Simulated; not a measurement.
# NiPt: further runs on the relaxed cell

One table from this session's results is given with a row withheld; the runs are named, their logs left out.

Method: DFT PBE, scalar-relativistic, plane waves, PAW.

1 further run of the same task is left out (set aside as unsound or not needed).

## The structure to begin with

The structure is tetragonal, space group P4/mmm (No. 123). Conventional cell: a = 2.719 Å, b = 2.719 Å, c = 3.630 Å, α = 90.00°, β = 90.00°, γ = 90.00°. Ni (site symmetry 4/mmm) has 8 Pt at 2.64 Å and 4 Ni at 2.72 Å as nearest neighbours. Pt (site symmetry 4/mmm) is surrounded by 8 Ni at 2.64 Å and 4 Pt at 2.72 Å.

Coordinates:

```
Ni Pt
1.0
     2.71885    0.00000    0.00000
     0.00000    2.71885    0.00000
     0.00000    0.00000    3.62997
Ni Pt
1 1
Direct
  0.50000 0.50000 0.50000
  0.00000 0.00000 0.00000
```

It goes back to an entry of the Materials Project, which need not be the stable form.

It is the result of an earlier relaxation at this level (volume 13.42 Å³/atom; gap on the mesh: none (metal), site moments up to 0.8 μB).

Set-up of the first run:

input.yaml

```yaml
crystal:
  lattice:
    - [2.7188540112, 0.0, 0.0]
    - [0.0, 2.7188540112, 0.0]
    - [0.0, 0.0, 3.629971531]
  atoms:
    - { symbol: Ni, position: [0.5, 0.5, 0.5], spin: 0.84 }
    - { symbol: Pt, position: [0.0, 0.0, 0.0], spin: 0.39 }
basis:
  ecutwfc: 420
kpoints:
  mp_grid: { grid: [16, 16, 12] }
  band_path:
    path:
      - [[0.0, 0.0, 0.0], [0.0, 0.5, 0.0], [0.5, 0.5, 0.0], [0.0, 0.0, 0.0], [0.0, 0.0, 0.5], [0.0, 0.5, 0.5], [0.5, 0.5, 0.5], [0.0, 0.0, 0.5]]
      - [[0.0, 0.5, 0.0], [0.0, 0.5, 0.5]]
      - [[0.5, 0.5, 0.0], [0.5, 0.5, 0.5]]
    npoints: 14
hamiltonian:
  xc: pbe
scf:
  occupations: { method: gaussian, width: 0.1 }
  n_extra_bands: 6
output:
  forces: true
  stress: true
  eigenvalues: true
  populations: true
  dos: { projected: true, de: 0.02, nscf_kmesh: { grid: [24, 24, 18] } }
  bader: true
  write_density: true
  write_potential: true
  elf: true
  volumetric_format: npy
magnetization:
  spin_polarized: true
checkpoint:
  read: start.run
  write: ck
  compress: false
  write_wavefunctions: false
  write_every: 100000
```

The run is started by

```sh
$ dft run input.yaml --threads 1 --pin off --max-ram 2560MiB --backend cpu --events-out ev --progress --plain --runs-dir out
```

Among the steps run: Static run: bands, density of states and charges; Relaxing with PBEsol; The cell under LDA; The cell under PBE+D3(BJ).

One table of the session follows, with a row left open; its other results are not shown here.

It belongs to the step «One structure, several functionals». 

| functional | a (Å) | b (Å) | c (Å) | volume (Å³/atom) |
| --- | --- | --- | --- | --- |
| PBE | 2.719 | 2.719 | 3.630 | 13.42 |
| PBEsol | ? | ? | ? | ? |
| LDA | 2.664 | 2.664 | 3.510 | 12.45 |
| PBE+D3(BJ) | 2.693 | 2.693 | 3.580 | 12.99 |

Q: Estimate the row for PBEsol from the others.

The run gave: a (Å): 2.680; b (Å): 2.680; c (Å): 3.575; volume (Å³/atom): 12.84. In the column «a (Å)» it lies between LDA (2.664) and PBE+D3(BJ) (2.693).

To keep in mind: Warnings in the runs' records: stability check not made.

Cost: 5 of the runs behind this (inputs of 2 atoms) took 60 s to 3.1 min of wall time each (median 2.6 min), on one thread of Intel Xeon Platinum 8375C (Ice Lake) or Intel Xeon Platinum 8488C (Sapphire Rapids). For example: PBE cell relaxation, 2.3 min; PBEsol cell relaxation, 2.6 min; LDA cell relaxation, 2.8 min; PBE+D3(BJ) cell relaxation, 3.1 min. The times give a sense of scale, and aren't a controlled comparison. The hosts were shared, so the times are rough. The program was a development build.
